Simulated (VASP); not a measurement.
Wanted: the native input for a VASP 6.6.1 run.

* Task: relaxation of cell and atoms
* Functional: AM05
* Potentials or basis: VASP PAW PBE potentials, release 64 (Ta_pv, Se)
* Cutoff: 600 eV
* k mesh: 9 × 9 × 4
* Occupations: fermi-dirac, width 0.05 eV
* Spin: no spin polarisation
* Further INCAR settings: ALGO = Fast; EDIFF = 1e-06; IBRION = 2; EDIFFG = -0.01; NSW = 60; ISIF = 3

The structure of TaSe2 lies in POSCAR:

```
TaSe2
1.0
    3.5098476785      0.0000000000      0.0000000000
   -1.7549238393      3.0396172530      0.0000000000
    0.0000000000      0.0000000000      6.5995988500
Ta Se
1 2
Direct
    0.0000000000      0.0000000000      0.0000000000
    0.3333333333      0.6666666667      0.2466072700
    0.6666666667      0.3333333333      0.7533927300
```

The cell is a database's computed one.

One way to write it, as run:

INCAR

```
ALGO = Fast
EDIFF = 1E-6
EDIFFG = -0.01
ENCUT = 600
GGA = AM
IBRION = 2
ISIF = 3
ISMEAR = -1
LASPH = T
LCHARG = F
LREAL = F
LWAVE = F
NELM = 60
NSW = 60
PREC = Accurate
SIGMA = 0.05
```

KPOINTS

```
k-points
0
Gamma
  9 9 4
```

Potentials or basis: VASP PAW PBE potentials, release 64 (Ta_pv, Se).

Run with:

```bash
$ cat potpaw_PBE.64/Ta_pv/POTCAR potpaw_PBE.64/Se/POTCAR > POTCAR
$ mpirun -np 1 vasp_std > vasp.out
```

It gave:

| Item | Value |
| --- | --- |
| Relaxed volume | 22.34 Å³/atom |
| Relaxed cell | a = 3.415 Å, b = 3.415 Å, c = 6.634 Å, α = 90.00°, β = 90.00°, γ = 120.00° |
| Space group after relaxing (to 0.05 Å) | P-3m1 (No. 164) |
| Energy gained by relaxing | 13.5 meV/atom |
| Ionic steps | 22 |
| Pressure after relaxing | 0.0 GPa |
| Band gap on the k mesh | none (metal or under the smearing width) |

Caveat: the PAW data sets were made with another functional, which shifts forces and pressure a little; this functional lacks dispersion, which binds the layers, so the pressure and a relaxed spacing across them are unreliable.

Wall time 7.2 min on 1 thread of Intel(R) Xeon(R) Platinum 8488C (Sapphire Rapids), with other jobs on the host, peak memory 0.24 GiB.
